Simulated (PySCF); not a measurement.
# FH in PySCF: settings compared

One molecule, FH, is run at these levels: PBE0, HF; tasks: excitation energies (Tamm-Dancoff), CCSD(T) correlation energy.

Everything below comes from runs of PySCF 2.14.0. Logs are shortened: lines on timing, memory, paths and dates and some standing lists are left out, and cuts for length are marked.

**1. The cell of the first run**

The cell holds a molecule in a box, 2 atoms: a = 10.000 Å, b = 10.000 Å, c = 10.000 Å, α = 90.00°, β = 90.00°, γ = 90.00°.

**2. Excitation energies (Tamm-Dancoff), PBE0 (atoms moved at random, drawn with an rms of 0.05 Å)**

The input, run.py:

```python
import json
import numpy as np
from pyscf.pbc import gto, scf, dft, df
from pyscf.pbc.tools import pyscf_ase
from ase.io import read

atoms = read('HF.xyz')
cell = pyscf_ase.cell_from_ase(atoms)
cell.basis = 'def2-svp'
cell.exp_to_discard = 0
cell.precision = 1e-08
cell.max_memory = 2520  # MB
cell.verbose = 4
cell.build()

res = {}
kpts = cell.make_kpts([1, 1, 1])
mf = dft.KRKS(cell, kpts, xc='pbe0', exxdiv='ewald')
mf = mf.density_fit()
mf.with_df._cderi = 'cderi.h5'  # three-centre integrals saved by an earlier run on this cell, basis and mesh
mf.conv_tol = 1e-08
mf.max_cycle = 60

mf.kernel()
res.update(converged=bool(mf.converged), e_tot=mf.e_tot, nelec=cell.nelectron, nao=cell.nao, mesh=list(map(int, cell.mesh)), a=cell.lattice_vectors().tolist(), coords=cell.atom_coords().tolist(),
           mo_energy=[np.real(x).tolist() for x in mf.mo_energy], mo_occ=[np.real(x).tolist() for x in mf.mo_occ])
import h5py
print('fit functions by k pair:', sorted({v['0'].shape[0] for v in h5py.File(mf.with_df._cderi)['j3c'].values()}))
res.update(kpts=cell.get_scaled_kpts(kpts).tolist())
res['parts'] = {k: float(np.real(v)) for k, v in mf.scf_summary.items() if np.isscalar(v)}
json.dump(res, open('results.json', 'w'))
if not mf.converged:
    raise SystemExit('SCF not converged')

print('levels (eV)')
for i, kp in enumerate(res['kpts'][:40]):
    print('k %7.4f %7.4f %7.4f  ' % tuple(kp), ' '.join('%.3f' % (x * 27.211386) for x in res['mo_energy'][i][:10]))

# Mulliken populations
dm, s = np.asarray(mf.make_rdm1()), np.asarray(mf.get_ovlp())
sites = cell.aoslice_by_atom()[:, 2:]
tot = np.einsum('kij,kji->i', dm, s).real / len(kpts)
res['mulliken'] = [cell.atom_charge(i) - tot[a0:a1].sum() for i, (a0, a1) in enumerate(sites)]
print('Mulliken charges', np.round(res['mulliken'], 5))

from pyscf.pbc import tdscf
td = tdscf.KTDA(mf)
td.nstates = 5
td.kshift_lst = [0]
td.conv_tol = 1e-5
td.kernel()
res.update(excitations=np.real(td.e[0]).tolist(), post_converged=bool(np.all(td.converged)))
res['done'] = True
json.dump(res, open('results.json', 'w'))
```

The input, HF.xyz:

```xyz
2
Lattice="10.0000000000 0.0000000000 0.0000000000 0.0000000000 10.0000000000 0.0000000000 0.0000000000 0.0000000000 10.0000000000" Properties=species:S:1:pos:R:3 pbc="T T T"
F      4.5982200000      5.1434800000      4.8173700000
H      5.4138500000      4.9041800000      5.2586700000
```

Potentials or basis: def2-svp (all-electron).

On the command line:

```sh
OMP_NUM_THREADS=2 python -u run.py > log
```

Output:

```text
Discarded 0 diffused primitive functions, 0 contracted functions

PySCF version 2.14.0

[INPUT] verbose = 4
[INPUT] num. atoms = 2
[INPUT] num. electrons = 10
[INPUT] charge = 0
[INPUT] spin (= nelec alpha-beta = 2S) = 0
[INPUT] symmetry False subgroup None
[INPUT] Mole.unit = angstrom
[INPUT] Symbol           X                Y                Z      unit          X                Y                Z       unit  Magmom
[INPUT]  1 F      4.598220000000   5.143480000000   4.817370000000 AA    8.689376460498   9.719768527178   9.103509940696 Bohr   0.0
[INPUT]  2 H      5.413850000000   4.904180000000   5.258670000000 AA   10.230693779477   9.267557065569   9.937446079467 Bohr   0.0

nuclear repulsion = -2.52527186961502
number of shells = 9
number of NR pGTOs = 31
number of NR cGTOs = 19
basis = def2-svp
ecp = {}
lattice vectors  a1 [18.897261246, 0.000000000, 0.000000000]
                 a2 [0.000000000, 18.897261246, 0.000000000]
                 a3 [0.000000000, 0.000000000, 18.897261246]
dimension = 3
low_dim_ft_type = None
Cell volume = 6748.33
exp_to_discard = 0
rcut = 19.991357747059048 (nimgs = [2 2 2])
precision = 1e-08
pseudo = None
ke_cutoff = 195193.49970104988
    = [3761 3761 3761] mesh (53199800081 PWs)

******** <class 'pyscf.pbc.dft.krks.KRKS'> ********
method = KRKS
initial guess = minao
damping factor = 0
level_shift factor = 0
DIIS = <class 'pyscf.scf.diis.CDIIS'>
diis_start_cycle = 1
diis_space = 8
diis_damp = 0
SCF conv_tol = 1e-08
SCF conv_tol_grad = None
SCF max_cycles = 60
direct_scf = True
direct_scf_tol = 1e-13

******** PBC SCF flags ********
N kpts = 1
Exchange divergence treatment (exxdiv) = ewald
    madelung (= occupied orbital energy shift) = 0.1501433166741888
    Total energy shift due to Ewald probe charge = -1/2 * Nelec*madelung = -0.750716583371
DF object = <pyscf.pbc.df.df.GDF object>
XC functionals = pbe0
small_rho_cutoff = 0
radial grids:
    Treutler-Ahlrichs [JCP 102, 346 (1995); DOI:10.1063/1.469408] (M4) radial grids

becke partition: Becke, JCP 88, 2547 (1988); DOI:10.1063/1.454033
pruning grids: <function nwchem_prune>
grids dens level: 3
symmetrized grids: False
atomic radii adjust function: <function treutler_atomic_radii_adjust>
Set gradient conv threshold to 0.0001

******** <class 'pyscf.pbc.df.rsdf_builder._RSNucBuilder'> ********
mesh = [35 35 35] (42875 PWs)
ke_cutoff = 15.974594755361078
omega = 0.5031368914330137
exclude_d_aux = False
exclude_dd_block = True
j2c_eig_always = False
has_long_range = True
tot grids = 24070
cell vol = 6748.33449  sum(weights) = 6840.02805
nelec by numeric integration = 9.999999373963762
init E= -100.279178646154
  HOMO = -0.490823813185  LUMO = 0.0307274818101  gap/eV = 14.19213
nelec by numeric integration = 9.999999416950113
cycle= 1 E= -100.216546851851  delta_E= 0.0626  |g|= 0.482  |ddm|= 0.981
  HOMO = -0.280372051561  LUMO = 0.0676190812713  gap/eV = 9.46932
nelec by numeric integration = 9.999999434441127
cycle= 2 E= -100.202142461666  delta_E= 0.0144  |g|= 0.594  |ddm|= 0.606
  HOMO = -0.396682880101  LUMO = 0.0531552048266  gap/eV = 12.24072
nelec by numeric integration = 9.999999420765452
cycle= 3 E= -100.256421626451  delta_E= -0.0543  |g|= 0.0177  |ddm|= 0.32
  HOMO = -0.393799481716  LUMO = 0.0576534935485  gap/eV = 12.28466
nelec by numeric integration = 9.999999421129797
cycle= 4 E= -100.256466623837  delta_E= -4.5e-05  |g|= 0.00265  |ddm|= 0.00976
  HOMO = -0.394337649821  LUMO = 0.0576838822998  gap/eV = 12.30013
nelec by numeric integration = 9.999999420938323
cycle= 5 E= -100.256467618316  delta_E= -9.94e-07  |g|= 0.000146  |ddm|= 0.0013
  HOMO = -0.394386992529  LUMO = 0.0576741661893  gap/eV = 12.30121
nelec by numeric integration = 9.999999420922606
cycle= 6 E= -100.256467622184  delta_E= -3.87e-09  |g|= 4.73e-06  |ddm|= 8.81e-05
  HOMO = -0.394387677156  LUMO = 0.057673500712  gap/eV = 12.30121
nelec by numeric integration = 9.999999420921952
Extra cycle  E= -100.256467622189  delta_E= -5.07e-12  |g|= 8.85e-07  |ddm|= 4.27e-06
converged SCF energy = -100.256467622189
fit functions by k pair: [60]
levels (eV)
k  0.0000  0.0000  0.0000   -673.060 -31.807 -14.350 -10.732 -10.732 1.569 15.444 31.352 31.352 31.984
Mulliken charges [-0.25759  0.25759]

******** <class 'pyscf.pbc.tdscf.krks.TDA'> for <class 'pyscf.pbc.dft.krks.KRKS'> ********
nstates = 5 singlet
deg_eia_thresh = 1.000e-03
kshift_lst = [0]
wfnsym = None
conv_tol = 1e-05
eigh lindep = 1e-12
eigh level_shift = 0
eigh max_cycle = 100

nelec by numeric integration = 9.999999420921952

******** <class 'pyscf.pbc.df.rsdf_builder._RSNucBuilder'> ********
mesh = [35 35 35] (42875 PWs)
ke_cutoff = 15.974594755361078
omega = 0.5031368914330137
exclude_d_aux = False
exclude_dd_block = True
j2c_eig_always = False
has_long_range = True
kshift = 0  Excited State energies (eV)
[ 9.85960183  9.85961709 14.76511607 23.29208904 23.292193  ]
```

It took 3.6 s on 2 threads of Intel Xeon at 2.70GHz, shared host; peak memory 0.29 GiB.

Results:

```yaml
Free_energy: -2728.1175 eV
Gap_between_the_frontier_levels: 12.30 eV
Mulliken_charges: F -0.26; H +0.26 e
```

Levels at points of the mesh, in eV from the valence-band top:
| k point | band 3 | band 4 | band 5 | band 6 | band 7 | band 8 |
| --- | --- | --- | --- | --- | --- | --- |
| (0.00, 0.00, 0.00) | -3.62 | 0.00 | 0.00 | 12.30 | 26.18 | 42.08 |

Lowest excitation energies (eV): 9.86, 9.86, 14.77, 23.29, 23.29

Caveat: the basis is small and the box finite, so much correlation energy is missing and levels can be off by tenths of an eV; Mulliken charges move with the basis; the iterative solver can pass over a root and still report convergence; this is a molecule in a periodic box at the Γ point, so its band gap is the HOMO-LUMO gap; total energy, band gap and charges are those of the mean-field reference; the basis of atomic orbitals isn't converged, which shifts pressures, moduli and gaps.

**3. CCSD(T) correlation energy, HF (atoms moved at random, drawn with an rms of 0.05 Å)**

run.py: that of step 2 with these lines changed.

```diff
@@ -17,3 +17,3 @@
 kpts = cell.make_kpts([1, 1, 1])
-mf = dft.KRKS(cell, kpts, xc='pbe0', exxdiv='ewald')
+mf = scf.KRHF(cell, kpts, exxdiv='ewald')
 mf = mf.density_fit()
@@ -45,9 +45,12 @@
 
-from pyscf.pbc import tdscf
-td = tdscf.KTDA(mf)
-td.nstates = 5
-td.kshift_lst = [0]
-td.conv_tol = 1e-5
-td.kernel()
-res.update(excitations=np.real(td.e[0]).tolist(), post_converged=bool(np.all(td.converged)))
+from pyscf.pbc import cc
+mycc = cc.KRCCSD(mf, frozen=1)
+mycc.max_cycle = 50
+mycc.conv_tol = 1e-6
+mycc.keep_exxdiv = False
+eris = mycc.ao2mo()
+mycc.kernel(eris=eris)
+res.update(e_corr=mycc.e_corr, e_mp2=float(np.real(mycc.emp2)), post_converged=bool(mycc.converged))
+json.dump(res, open('results.json', 'w'))
+res['e_t'] = float(np.real(mycc.ccsd_t(eris=eris)))
 res['done'] = True
```

HF.xyz is that of step 2.

Potentials or basis: def2-svp (all-electron).

On the command line:

```sh
OMP_NUM_THREADS=2 python -u run.py > log
```

Output:

```text
Discarded 0 diffused primitive functions, 0 contracted functions

PySCF version 2.14.0

[INPUT] verbose = 4
[INPUT] num. atoms = 2
[INPUT] num. electrons = 10
[INPUT] charge = 0
[INPUT] spin (= nelec alpha-beta = 2S) = 0
[INPUT] symmetry False subgroup None
[INPUT] Mole.unit = angstrom
[INPUT] Symbol           X                Y                Z      unit          X                Y                Z       unit  Magmom
[INPUT]  1 F      4.598220000000   5.143480000000   4.817370000000 AA    8.689376460498   9.719768527178   9.103509940696 Bohr   0.0
[INPUT]  2 H      5.413850000000   4.904180000000   5.258670000000 AA   10.230693779477   9.267557065569   9.937446079467 Bohr   0.0

nuclear repulsion = -2.52527186961502
number of shells = 9
number of NR pGTOs = 31
number of NR cGTOs = 19
basis = def2-svp
ecp = {}
lattice vectors  a1 [18.897261246, 0.000000000, 0.000000000]
                 a2 [0.000000000, 18.897261246, 0.000000000]
                 a3 [0.000000000, 0.000000000, 18.897261246]
dimension = 3
low_dim_ft_type = None
Cell volume = 6748.33
exp_to_discard = 0
rcut = 19.991357747059048 (nimgs = [2 2 2])
precision = 1e-08
pseudo = None
ke_cutoff = 195193.49970104988
    = [3761 3761 3761] mesh (53199800081 PWs)

******** <class 'pyscf.pbc.scf.khf.KRHF'> ********
method = KRHF
initial guess = minao
damping factor = 0
level_shift factor = 0
DIIS = <class 'pyscf.scf.diis.CDIIS'>
diis_start_cycle = 1
diis_space = 8
diis_damp = 0
SCF conv_tol = 1e-08
[... 27 lines left out ...]
cycle= 3 E= -99.9263779396927  delta_E= -0.00574  |g|= 0.0239  |ddm|= 0.108
  HOMO = -0.625528695362  LUMO = 0.171786055896  gap/eV = 21.69604
cycle= 4 E= -99.9265440069026  delta_E= -0.000166  |g|= 0.00713  |ddm|= 0.0175
  HOMO = -0.627799022247  LUMO = 0.172452514864  gap/eV = 21.77595
cycle= 5 E= -99.9265638258506  delta_E= -1.98e-05  |g|= 0.00122  |ddm|= 0.00728
  HOMO = -0.628171450911  LUMO = 0.172475188909  gap/eV = 21.78670
cycle= 6 E= -99.9265645853477  delta_E= -7.59e-07  |g|= 0.00016  |ddm|= 0.00169
  HOMO = -0.628233279011  LUMO = 0.172485904175  gap/eV = 21.78868
cycle= 7 E= -99.9265645982196  delta_E= -1.29e-08  |g|= 1.09e-05  |ddm|= 0.000275
  HOMO = -0.628234910955  LUMO = 0.17248652458  gap/eV = 21.78874
cycle= 8 E= -99.9265645982695  delta_E= -4.99e-11  |g|= 1.08e-06  |ddm|= 1.72e-05
  HOMO = -0.628235056063  LUMO = 0.172486591423  gap/eV = 21.78875
Extra cycle  E= -99.9265645982697  delta_E= -2.27e-13  |g|= 2.82e-07  |ddm|= 1.12e-06
converged SCF energy = -99.9265645982697
fit functions by k pair: [60]
levels (eV)
k  0.0000  0.0000  0.0000   -714.759 -41.915 -19.924 -17.095 -17.095 4.694 21.237 38.895 38.895 39.068
Mulliken charges [-0.29444  0.29444]

******** <class 'pyscf.pbc.df.rsdf_builder._RSNucBuilder'> ********
mesh = [35 35 35] (42875 PWs)
ke_cutoff = 15.974594755361078
omega = 0.5031368914330137
exclude_d_aux = False
exclude_dd_block = True
j2c_eig_always = False
has_long_range = True
using incore ERI storage

******** <class 'pyscf.pbc.cc.kccsd_rhf.RCCSD'> ********
CC2 = 0
CCSD nocc = 4, nmo = 18
frozen orbitals 1
max_cycle = 50
direct = 1
conv_tol = 1e-06
conv_tol_normt = 1e-05
diis_space = 6
diis_start_cycle = 0
diis_start_energy_diff = 1e+09
Init t2, MP2 energy (with fock eigenvalue shift) = -0.201451382520335
Init E_corr(RCCSD) = -0.201451382520335
cycle = 1  E_corr(RCCSD) = -0.203235400761181  dE = -0.00178401824  norm(t1,t2) = 0.0234764
cycle = 2  E_corr(RCCSD) = -0.20597106841127  dE = -0.00273566765  norm(t1,t2) = 0.0081301
cycle = 3  E_corr(RCCSD) = -0.206623381775936  dE = -0.000652313365  norm(t1,t2) = 0.00302059
cycle = 4  E_corr(RCCSD) = -0.206835862789942  dE = -0.000212481014  norm(t1,t2) = 0.000789786
cycle = 5  E_corr(RCCSD) = -0.206820099925922  dE = 1.5762864e-05  norm(t1,t2) = 0.00015788
cycle = 6  E_corr(RCCSD) = -0.206816858106661  dE = 3.24181926e-06  norm(t1,t2) = 3.45955e-05
cycle = 7  E_corr(RCCSD) = -0.206817325331131  dE = -4.6722447e-07  norm(t1,t2) = 1.01354e-05
cycle = 8  E_corr(RCCSD) = -0.206817282659931  dE = 4.26711994e-08  norm(t1,t2) = 1.43736e-06
RCCSD converged
E(RCCSD) = -100.1333818809296  E_corr = -0.2068172826599314
pyscf/pbc/cc/kccsd_t_rhf.py:293: ComplexWarning: Casting complex values to real discards the imaginary part
  my_permuted_w[ki,kj,kk] = t3Tw
pyscf/pbc/cc/kccsd_t_rhf.py:294: ComplexWarning: Casting complex values to real discards the imaginary part
  my_permuted_v[ki,kj,kk] = t3Tv
CCSD(T) correction per cell = -0.00190447882357836
CCSD(T) correction per cell (imag) = 0
```

Run time: 2.9 s. Hardware: 2 threads of Intel Xeon at 2.70GHz, shared host; peak memory 0.25 GiB.

Results:

| Quantity | Value |
| --- | --- |
| Free energy | -2719.1403 eV |
| Gap between the frontier levels | 21.79 eV |
| Mulliken charges | F -0.29; H +0.29 e |
| Triples correction | -0.052 eV |
| MP2 correlation energy per cell | -5.482 eV |
| CCSD correlation energy per cell | -5.628 eV |

Caveat: the basis is small and the box finite, so much correlation energy is missing and levels can be off by tenths of an eV; Mulliken charges move with the basis; this is a molecule in a periodic box at the Γ point, so its band gap is the HOMO-LUMO gap; total energy, band gap and charges are those of the mean-field reference; the basis of atomic orbitals isn't converged, which shifts pressures, moduli and gaps.
